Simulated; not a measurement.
# A point defect in WS$_{2}$

All numbers below come from DFT PBE+D3(BJ), scalar-relativistic, plane waves, PAW. (420 eV cutoff, 2×2×2 k-mesh, Gaussian smearing of 0.01 eV, collinear spin)

Host crystal, relaxed:

```yaml
crystal:
  lattice:
    - [3.15972, 0.00000, 0.00000]
    - [-1.57986, 2.73639, 0.00000]
    - [0.00000, 0.00000, 16.93947]
  atoms:
    - { symbol: W, position: [0.33333, 0.66667, 0.00000] }
    - { symbol: S, position: [0.66667, 0.33333, 0.90696] }
    - { symbol: S, position: [0.66667, 0.33333, 0.09304] }
```

Supercell of 36 atoms, rows in host cell vectors: 2 -2 0; 2 4 0; 0 0 1. Atoms relax at the host's cell from a start displaced at random by 0.05 Å near the defect, so other minima may exist. The cell is small, so energies carry finite-size errors of tenths of an eV. The host's Kohn–Sham gap is 1.92 eV. Atoms are taken from and returned to the elements' standard states.

Spin-orbit coupling is left out, which matters for the bands and energies of heavy elements. Starting moments were lost in some runs.

The defect is a foreign atom on a W site at (0.333, 0.667, 0.000) of the host cell.

```json
{"charge": "0", "E_f at the valence band top (eV)": "1.84", "moment (μB)": "0.00", "largest move (Å)": "0.07", "atoms near the site": "4 S at 2.39 Å, 2 S at 2.40 Å"}
```

(1) Which element is it? Judge by the nearest distance in charge 0 and covalent radii.
A. Cl
B. Re
C. Nb
D. B
E. Ba

Answers

(1) B. The nearest neighbour is S at 2.39 Å, and the summed covalent radii with S are 1.89 Å for B, 3.20 Å for Ba, 2.07 Å for Cl, 2.69 Å for Nb, 2.56 Å for Re, so Re fits best. Bonds can miss such sums by a tenth of an ångström or more.

This form isn't the usual stable structure of the compound.

Wall time of the runs with 36 atoms in the input, where recorded: PBE+D3(BJ) single point, 15 s on 4 threads of AMD EPYC 9R45 (Zen 5); PBE+D3(BJ) relaxation (2 runs), 11 to 22 min each on 4 threads of Arm Neoverse V2. Launch command: `dft run input.yaml --threads 4 --pin off --max-ram 10240MiB --backend cpu --events-out ev --progress --plain --runs-dir out`. This isn't a like-for-like benchmark. The machines were shared with other jobs. The program was a development build.
